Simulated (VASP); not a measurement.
SrSi3Au: band structure with TPSS

Crystal: SrSi3Au.

```
CELL_PARAMETERS angstrom
-2.21381 2.21381 4.95485
2.21381 -2.21381 4.95485
2.21381 2.21381 -4.95485
ATOMIC_POSITIONS crystal
Au 0.63324 0.63324 0.00000
Sr 0.99907 0.99907 0.00000
Si 0.75583 0.25583 0.50000
Si 0.25583 0.75583 0.50000
Si 0.37854 0.37854 0.00000
```

The cell is a database's computed one.

```
Program                : VASP 6.6.1
Task                   : band structure
Functional             : TPSS
Potentials or basis    : VASP PAW PBE potentials, release 64 (Au, Sr_sv, Si)
Cutoff                 : 520 eV
k mesh                 : 9 × 9 × 9
Occupations            : fermi-dirac, width 0.05 eV
Spin                   : no spin polarisation
Further INCAR settings : ALGO = Normal; EDIFF = 1e-07; NBANDS = 24
```

```
Pressure                : -0.2 GPa
Largest force           : 0.051 eV/Å
Band gap along the path : none (metal or under the smearing width)
```

Forces in eV/Å, atoms in the order of the input:
```
Au   0.000  0.000 -0.051
Sr   0.000  0.000  0.016
Si   0.000  0.000  0.030
Si   0.000  0.000  0.030
Si   0.000  0.000 -0.025
```

Stress tensor (GPa, compression positive):
```
-0.32  0.00  0.00
 0.00 -0.32  0.00
 0.00  0.00  0.03
```

Levels at the corners of the path, in eV from the Fermi level:
```
point  band 12  band 13  band 14  band 15  band 16  band 17  band 18  band 19  band 20  band 21
    Γ    -4.19    -3.90    -3.25    -3.25    -0.21     0.05     0.05     0.44     3.63     3.66
    X    -5.44    -4.90    -3.24    -3.11    -2.55     1.65     3.10     3.36     3.58     4.49
    X    -5.44    -4.90    -3.24    -3.11    -2.55     1.65     3.10     3.36     3.58     4.49
    Y    -5.38    -4.48    -3.96    -2.32    -2.26     1.54     2.41     2.97     3.54     4.07
    Y    -5.38    -4.48    -3.96    -2.32    -2.26     1.54     2.41     2.97     3.54     4.07
    S    -5.53    -3.27    -2.52    -2.22    -0.70    -0.46     0.63     2.72     2.79     2.84
    S    -5.53    -3.27    -2.52    -2.22    -0.70    -0.46     0.63     2.72     2.79     2.84
    Γ    -4.19    -3.90    -3.25    -3.25    -0.21     0.05     0.05     0.44     3.63     3.66
    Γ    -4.19    -3.90    -3.25    -3.25    -0.21     0.05     0.05     0.44     3.63     3.66
    Z    -3.81    -3.81    -3.54    -1.41     1.33     1.40     1.40     1.82     2.26     2.26
    Z    -3.81    -3.81    -3.54    -1.41     1.33     1.40     1.40     1.82     2.26     2.26
   S1    -5.53    -3.27    -2.52    -2.22    -0.70    -0.46     0.63     2.72     2.79     2.84
   S1    -5.53    -3.27    -2.52    -2.22    -0.70    -0.46     0.63     2.72     2.79     2.84
    N    -4.55    -4.26    -3.00    -1.94    -0.89    -0.66     0.88     1.60     1.91     3.57
    N    -4.55    -4.26    -3.00    -1.94    -0.89    -0.66     0.88     1.60     1.91     3.57
    P    -5.20    -5.20    -3.04    -2.80    -2.80     0.79     3.54     3.54     3.57     4.32
    P    -5.20    -5.20    -3.04    -2.80    -2.80     0.79     3.54     3.54     3.57     4.32
   Y1    -5.38    -4.48    -3.96    -2.32    -2.26     1.54     2.41     2.97     3.54     4.07
   Y1    -5.38    -4.48    -3.96    -2.32    -2.26     1.54     2.41     2.97     3.54     4.07
    Z    -3.81    -3.81    -3.54    -1.41     1.33     1.40     1.40     1.82     2.26     2.26
    X    -5.44    -4.90    -3.24    -3.11    -2.55     1.65     3.10     3.36     3.58     4.49
    P    -5.20    -5.20    -3.04    -2.80    -2.80     0.79     3.54     3.54     3.57     4.32
```

Wall time 20 min on 1 thread of Intel(R) Xeon(R) 6975P-C (Granite Rapids), with other jobs on the host, peak memory 0.57 GiB.

Caveat: the PAW data sets were made with another functional, which shifts forces and pressure a little; spin-orbit coupling is left out, which moves the levels of the heavy elements.
